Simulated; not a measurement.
A run on Ti$_{2}$O$_{3}$ that went wrong

Someone meant to compute Ti$_{2}$O$_{3}$ with PBE, plane waves and PAW and wrote this input.

```yaml
crystal:
  lattice:
    - [2.5745011249, 1.4863889175, 4.54733]
    - [-2.5745011249, 1.4863889175, 4.54733]
    - [0.0, -2.972777835, 4.54733]
  atoms:
    - { symbol: Ti, position: [0.845, 0.845, 0.845] }
    - { symbol: Ti, position: [0.655, 0.655, 0.655] }
    - { symbol: Ti, position: [0.155, 0.155, 0.155] }
    - { symbol: Ti, position: [0.345, 0.345, 0.345] }
    - { symbol: O, position: [0.067, 0.433, 0.75] }
    - { symbol: O, position: [0.75, 0.067, 0.433] }
    - { symbol: O, position: [0.433, 0.75, 0.067] }
    - { symbol: O, position: [0.933, 0.567, 0.25] }
    - { symbol: O, position: [0.25, 0.933, 0.567] }
    - { symbol: O, position: [0.567, 0.25, 0.933] }
basis:
  ecutwfc: 420
kpoints:
  mp_grid: { grid: [1, 1, 1] }
hamiltonian:
  xc: pbe
scf:
  occupations: { method: gaussian, width: 0.1 }
output:
  forces: true
  stress: true
  eigenvalues: true
```

Command:

```bash
dft run input.yaml --threads 2 --pin off --max-ram 5120MiB --backend cpu --events-out ev --progress --plain --runs-dir out
```

From the log (HF is the Harris–Foulkes energy, dr2 the density residual in eV):

```text
Pseudopotential: Ti, paw, valence charge 12, recommended cutoff 420 eV (normal)
Pseudopotential: O, paw, valence charge 6, recommended cutoff 420 eV (normal)
Crystal: 10 atoms, lattice volume = 104.408 Å³
Basis set: ecut = 420 eV, 2019 PW (Γ), exchange–correlation on 80×80×80 points (8 copies of the dense FFT grid, shifted against one another)
Bands: 52, of which v1, the nominal top of the filled ones, is band 42 counted from 1 (41 counted from 0)
Symmetry: 12 space group operations
Space group: R-3c (ITA 167), of the structure as read, at distance tolerance 4.7e-5 Å
k-points: 1
Initial density: superposition of atomic densities, corrected by the library's trained network
SCF iter   1: HF=-13415.014382 eV  Δρ=1.64e-2  dr2=1.54e-1
SCF iter   2: HF=-13415.036319 eV  Δρ=1.67e-2  dr2=2.06e-1
SCF iter   3: HF=-13414.987677 eV  Δρ=4.09e-3  dr2=1.23e-2
SCF iter   4: HF=-13414.985870 eV  Δρ=7.97e-4  dr2=3.36e-4
SCF iter   5: HF=-13414.986085 eV  Δρ=2.30e-4  dr2=4.39e-5
SCF iter   6: HF=-13414.986124 eV  Δρ=8.26e-5  dr2=5.89e-6
SCF iter   7: HF=-13414.986125 eV  Δρ=2.75e-5  dr2=7.00e-7
SCF iter   8: F=-13414.986125 eV  HF=-13414.986125 eV  Δρ=9.56e-6  dr2=6.35e-8
SCF 1 converged in 8 iterations: F = -13414.986125 eV  dr2 = 6.35e-8
SCF converged after 8 iterations
Free energy (F): -13414.986125 eV
E sigma→0 (E₀):  -13414.928486 eV
Entropy (-TS):   -0.115278 eV (-11.528 meV/atom)
Fermi energy:    13.431547 eV
--- Forces (eV/Å), atoms counted from 1 ---
  atom   1  Ti    -0.00000000    -0.00000000     1.18325869
  atom   2  Ti    -0.00000000     0.00000000    -1.18325869
  atom   3  Ti     0.00000000     0.00000000    -1.18325869
  atom   4  Ti     0.00000000    -0.00000000     1.18325869
  atom   5  O     -0.74304126    -0.00000000     0.00000000
  atom   6  O      0.37152063    -0.64349261     0.00000000
  atom   7  O      0.37152063     0.64349261    -0.00000000
  atom   8  O      0.74304126    -0.00000000     0.00000000
  atom   9  O     -0.37152063     0.64349261    -0.00000000
  atom  10  O     -0.37152063    -0.64349261     0.00000000
--- Stress (GPa, compression-positive) ---
        1.885704      -0.000000       0.000000
       -0.000000       1.885704      -0.000000
        0.000000      -0.000000      14.890051
  P = ⅓ Tr σ = 6.2205 GPa (62.205 kbar)
```

Problem. The run converged, but its numbers aren't those of the intended crystal and state. Why?

Solution. The fault is one k-point for a metal. One point can't sample a Fermi surface. The cure is a converged mesh.

Fix:

```diff
 kpoints:
-  mp_grid: { grid: [1, 1, 1] }
+  mp_grid: { grid: [12, 12, 12] }
```

With the mended input the run converges and gives a pressure of 1.08 GPa, a largest force of 0.205 eV/Å, no gap. The faulty run's energy lay 236 meV per atom higher.

The mended run took 35 s on 2 threads of Intel(R) Xeon(R) Processor @ 2.70GHz, on a shared host, peak memory 0.93 GiB.